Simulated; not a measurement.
SnAu: a faulty run and its cure

Intended: SnAu, PBE, plane waves and PAW. The input:

```yaml
crystal:
  lattice:
    - [4.3139984447, 0.0, 0.0]
    - [-2.1569992223, 3.736032245, 0.0]
    - [0.0, 0.0, 5.512]
  atoms:
    - { symbol: Sn, position: [0.3333333333, 0.6666666667, 0.25] }
    - { symbol: Sn, position: [0.6666666667, 0.3333333333, 0.75] }
    - { symbol: Au, position: [0.0, 0.0, 0.0] }
    - { symbol: Au, position: [0.0, 0.0, 0.5] }
basis:
  ecutwfc: 110
kpoints:
  mp_grid: { grid: [12, 12, 8] }
hamiltonian:
  xc: pbe
scf:
  occupations: { method: gaussian, width: 0.1 }
  max_iter: 76
output:
  forces: true
  stress: true
  eigenvalues: true
```

Command:

```bash
dft run input.yaml --threads 1 --pin off --max-ram 2560MiB --backend cpu --events-out ev --progress --plain --runs-dir out
```

Output, shortened (HF is the Harris–Foulkes energy, dr2 the density residual in eV):

```text
Warning: basis.ecutwfc = 110 eV is below the records' recommended 420 eV, and the density's cutoff is lower with it unless basis.ecutrho_ratio is high enough to keep the records' density cutoff: compare with a run at a higher cutoff
Pseudopotential: Sn, paw, valence charge 14, recommended cutoff 420 eV (normal)
Pseudopotential: Au, paw, valence charge 19, recommended cutoff 420 eV (normal)
Crystal: 4 atoms, lattice volume = 88.838 Å³
Basis set: ecut = 110 eV, 225 PW (Γ), exchange–correlation on 30×30×40 points (8 copies of the dense FFT grid, shifted against one another)
Bands: 40, of which v1, the nominal top of the filled ones, is band 33 counted from 1 (32 counted from 0)
Symmetry: 24 space group operations
Space group: P63/mmc (ITA 194), of the structure as read, at distance tolerance 4.5e-5 Å
k-points: 95 of 1152
Initial density: superposition of atomic densities, corrected by the library's trained network
SCF iter   1: HF=-37875.372752 eV  Δρ=7.43e-1  dr2=4.06e2
SCF iter   2: HF=-37670.723747 eV  Δρ=2.51e-1  dr2=5.64e1
SCF iter   3: HF=-37642.879746 eV  Δρ=3.24e-2  dr2=6.17e-1
SCF iter   4: HF=-37642.794779 eV  Δρ=4.94e-3  dr2=3.22e-2
   ...
SCF iter   9: HF=-37642.773221 eV  Δρ=1.04e-4  dr2=5.01e-6
SCF iter  10: HF=-37642.773223 eV  Δρ=3.50e-5  dr2=5.75e-7
SCF iter  11: F=-37642.773223 eV  HF=-37642.773223 eV  Δρ=5.54e-6  dr2=1.44e-8
SCF 1 converged in 11 iterations: F = -37642.773223 eV  dr2 = 1.44e-8
SCF converged after 11 iterations
Free energy (F): -37642.773223 eV
E sigma→0 (E₀):  -37642.769704 eV
Entropy (-TS):   -0.007039 eV (-1.760 meV/atom)
Fermi energy:    15.635289 eV
--- Forces (eV/Å), atoms counted from 1 ---
  atom   1  Sn    -0.00000000    -0.00000000     0.00000000
  atom   2  Sn     0.00000000     0.00000000     0.00000000
  atom   3  Au    -0.00000000     0.00000000     0.00000000
  atom   4  Au     0.00000000     0.00000000     0.00000000
--- Stress (GPa, compression-positive) ---
       40.463892      -0.000000       0.000000
       -0.000000      40.463892       0.000000
        0.000000       0.000000      56.982813
  P = ⅓ Tr σ = 45.9702 GPa (459.702 kbar)
```

**Question.** What is the cause?
A. An atom left out of the cell, with fixed occupations
B. A cutoff far under the potentials' need
C. Starting moments far too small
D. A smearing that washes the moments out
E. Too few SCF iterations allowed

**Answer.** B. The plane waves can't represent the pseudo-wavefunctions. The cure is the recommended cutoff.

Mended input, as a difference (which also takes the iteration limit of the reference run):

```diff
 basis:
-  ecutwfc: 110
+  ecutwfc: 420
 scf:
-  max_iter: 76
```

Result of the mended run: no gap, a pressure of 6.63 GPa. The faulty run's energy lay 176 eV per atom higher.

The mended run took 18 s on 1 thread of Arm Neoverse V2, on a shared host, peak memory 0.49 GiB.